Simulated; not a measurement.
Runs of the program on MgBr2. The structure is trigonal, space group P-3m1 (No. 164). The conventional cell has a = 3.810 Å, b = 3.810 Å, c = 6.260 Å, α = 90.00°, β = 90.00°, γ = 120.00°. Br (site symmetry 3m) has 3 Mg at 2.70 Å as nearest neighbours. Mg (site symmetry -3m) is surrounded by 6 Br at 2.70 Å.

```csv
task,level,cutoff (eV),basis error allowed,gap on the mesh (eV),pressure (GPa),V0 of scaled cells (Å³/atom),B0 (GPa),largest force (eV/Å)
band structure,LDA,175,0.002 eV/atom,3.94,-2.6,-,-,0.49
band structure,r2SCAN,174,0.002 eV/atom,(b),-0.3,-,-,0.44
band structure,PBEsol,174,0.002 eV/atom,4.12,-0.9,-,-,0.40
equation of state,PBEsol,-,0.001 eV/atom,-,-,25.60,(a),-
equation of state,r2SCAN,-,0.002 eV/atom,-,-,26.04,42,-
single point,PBEsol,192,0.001 eV/atom,4.12,-0.9,-,-,0.40
```

Alike in all rows: potentials or basis all-electron LAPW, scalar-relativistic; no spin polarisation; cell as given; k mesh 8 × 8 × 5; smearing fermi-dirac 0.05 eV.

Q: Fill in the values left out.

A: (a) 41; (b) 5.12.

Caveats: the cell's inner coordinates are idealised or old, which leaves forces on the atoms; this functional lacks dispersion, which binds the layers, so the pressure and a relaxed spacing across them are unreliable (some runs); the cell was scaled at fixed shape and fractional positions, which overstates the stiffness of a crystal with free parameters, most of all of layers and chains (some runs); an odd mesh through Γ misses points on the zone boundary, where band edges often lie (some runs).

A k mesh can miss the band edges, and the runs leave out spin-orbit coupling on Br.

Not every run made on this cell is shown here.

Wall time of the runs with 3 atoms in the input: LDA band structure, 5.8 s; PBEsol band structure, 6.2 s; r2SCAN band structure, 6.6 s; PBEsol single point, 6.8 s; PBEsol equation of state, 47 s; r2SCAN equation of state, 1.7 min. They ran on 2 threads of various Arm Neoverse and Intel Xeon processors. This isn't a like-for-like benchmark. The hosts were shared with other jobs. The program was a development build.
